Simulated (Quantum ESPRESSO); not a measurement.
A run of Quantum ESPRESSO 7.5 is set up as follows.

The input pw.in:

```
&CONTROL
  calculation = 'scf'
  prefix = 'pwscf'
  outdir = './tmp'
  pseudo_dir = './pseudo'
  tprnfor = .true.
  tstress = .true.
  disk_io = 'low'
/
&SYSTEM
  ibrav = 0
  celldm(1) = 8
  nat = 4
  ntyp = 2
  ecutwfc = 60
  ecutrho = 480
  nbnd = 24
  occupations = 'smearing'
  smearing = 'fd'
  degauss = 0.00367493
/
&ELECTRONS
  conv_thr = 8d-10
  electron_maxstep = 120
  mixing_beta = 0.5
/
ATOMIC_SPECIES
La   138.9055 La.paw.z_11.atompaw.wentzcovitch.v1.2.upf
N     14.0070 N.pbe-n-radius_5.UPF
CELL_PARAMETERS alat
  1.0531644475940   0.0000000000000   0.0000000000000
  0.0000000000000   1.0531644475940   0.0000000000000
  0.0000000000000   0.0000000000000   0.8872521630302
ATOMIC_POSITIONS crystal
La     0.0000000000    0.5000000000    0.7385100000
La     0.5000000000    0.0000000000    0.2614900000
N      0.0000000000    0.0000000000    0.0000000000
N      0.5000000000    0.5000000000    0.0000000000
K_POINTS automatic
6 6 7 0 0 0
```

File pp_density.in:

```
&INPUTPP
  prefix = 'pwscf'
  outdir = './tmp'
  filplot = 'density.dat'
  plot_num = 0
/
&PLOT
  nfile = 1
  filepp(1) = 'density.dat'
  iflag = 3
  output_format = 6
  fileout = 'density.cube'
/
```

File pp_potential.in:

```
&INPUTPP
  prefix = 'pwscf'
  outdir = './tmp'
  filplot = 'potential.dat'
  plot_num = 11
/
&PLOT
  nfile = 1
  filepp(1) = 'potential.dat'
  iflag = 3
  output_format = 6
  fileout = 'potential.cube'
/
```

Potentials or basis: SSSP 1.3 efficiency PBE.

Run with:

```sh
$ OMP_NUM_THREADS=1 mpirun -n 2 pw.x -nk 2 -in pw.in > pw.out
$ OMP_NUM_THREADS=1 mpirun -n 1 pp.x -in pp_density.in > pp_density.out
$ OMP_NUM_THREADS=1 mpirun -n 1 pp.x -in pp_potential.in > pp_potential.out
```

What does it give for the pressure?

0.3 GPa.

What does it give for the band gap on the k mesh?

1.68 eV, indirect (least direct gap 1.95 eV).

What does it give for the largest force?

0.011 eV/Å.

Forces on the atoms (eV/Å):
```
La   0.000  0.000 -0.011
La   0.000  0.000  0.011
N    0.000  0.000  0.000
N    0.000  0.000  0.000
```

Caveat: spin-orbit coupling is left out, which moves the levels of the heavy elements; an odd mesh through Γ misses points on the zone boundary, where band edges often lie. As with any semilocal functional, this PBE gap is likely too small.

Run time: the PBE single point behind this (4 atoms in its input) took 2.5 min of wall time on 2 MPI ranks of AMD EPYC 7R43 (Zen 3). The host was shared with other jobs, which can slow a run.
